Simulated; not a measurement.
**Varying the input for AuCl**

The reference input for the program (plane-wave DFT with PAW):

```yaml
crystal:
  lattice:
    - [3.8145588925, -2.248431, 0.0]
    - [3.8145588925, 2.248431, 0.0]
    - [-3.6381783626, 0.0, 3.9340612398]
  atoms:
    - { symbol: Au, position: [0.896884, 0.896884, 0.996126] }
    - { symbol: Cl, position: [0.293116, 0.293116, 0.943874] }
basis:
  ecutwfc: 420
kpoints:
  mp_grid: { grid: [4, 4, 4] }
hamiltonian:
  xc: pbe
scf:
  occupations: { method: gaussian, width: 0.1 }
output:
  forces: true
  stress: true
  eigenvalues: true
```

Command:

```bash
dft run input.yaml --threads 1 --pin off --max-ram 1331MiB --backend cpu --events-out ev --progress --plain --runs-dir out
```

The run converges in 6 SCF iterations on 24 irreducible k-points: pressure -0.39 GPa, largest force 0.045 eV/Å, gap on the sampled k-points 1.33 eV.

The inputs are trials, many of them unsound on purpose. Their numbers show the effect of the settings and aren't properties of the material. Each trial's input is given as a difference from the reference's; energies are extrapolated to zero smearing where there is one, and pressure is positive in compression. Charged cells sit in a uniform background, and their pressures hang on that convention.

Trial 1:

```diff
+total_charge: -1
 basis:
-  ecutwfc: 420
+  ecutwfc: 40
 kpoints:
-  mp_grid: { grid: [4, 4, 4] }
+  mp_grid: { grid: [2, 2, 2] }
 hamiltonian:
-  xc: pbe
+  xc: lda
 scf:
+  mixing: { algorithm: broyden, beta: 0.035, preconditioner: ldos }
+  initial_density: { chi_scale: 0, normalization: atom }
+  max_iter: 52
```

The run converges in 18 SCF iterations on 6 irreducible k-points: pressure -1839 GPa (with the neutralising background of the charged cell) (unreliable at so low a cutoff), largest force 27.386 eV/Å (unreliable too), no gap. It warns that the cutoff lies under the recommended one, 420 eV for these potentials; that the forces don't sum to zero.

Wall times with 2 atoms in the input: LDA single point, 2.7 s; PBE single point, 13 s. They ran on one thread (processor not recorded). The times give a sense of scale, and aren't a controlled comparison. The program was a development build.
